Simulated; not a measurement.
Crystal: ScGa3.

```
Ga Sc
1.0
     4.09500    0.00000    0.00000
     0.00000    4.09500    0.00000
     0.00000    0.00000    4.09500
Ga Sc
3 1
Direct
  0.50000 0.50000 0.00000
  0.50000 0.00000 0.50000
  0.00000 0.50000 0.50000
  0.00000 0.00000 0.00000
```

- Program: an electronic-structure code
- Task: relaxation of cell and atoms
- Functional: LDA
- Potentials or basis: built-in PAW
- Cutoff: 420 eV (not typed: the program's choice for these potentials)
- k mesh: 7 × 7 × 7
- Occupations: fermi-dirac, width 0.05 eV
- Spin: no spin polarisation

At the start: volume 17.17 Å³/atom.

Task: Where does the relaxation end?

Result: It ends after 5 steps and the volume is 15.91 Å³/atom (-7.3 %); space group Pm-3m (No. 221, to 0.05 Å).

Step by step:
```
step  energy change (eV)  largest force (eV/Å)  volume (Å³)
   1              0.0000                0.0000        68.67
   2             -0.0750                0.0000        61.62
   3             -0.0931                0.0000        64.03
   4             -0.0939                0.0000        63.65
   5             -0.0930                0.0000        63.65
```

Final structure:
```
Ga Sc
1.0
     3.99266    0.00000    0.00000
     0.00000    3.99266    0.00000
     0.00000    0.00000    3.99266
Ga Sc
3 1
Cartesian
  1.9963 1.9963 0.0000
  1.9963 0.0000 1.9963
  0.0000 1.9963 1.9963
  0.0000 0.0000 0.0000
```

Caveat: the plane-wave basis is chosen anew once the cell has moved, so the energies of steps on either side of that aren't comparable; the PAW data sets come from PBE, with cores solved anew for the run's functional, which leaves a small shift of forces and pressure.

Time and hardware: the LDA cell relaxation behind this (4 atoms in its input) took 3.8 s of wall time on 2 threads of AMD EPYC 7R13 (Zen 3), with a peak memory of 0.41 GiB. Command: `dft run input.yaml --threads 2 --pin off --max-ram 5632MiB --backend cpu --events-out ev --progress --plain --runs-dir out`. The host was shared with other jobs. The program was a development build.
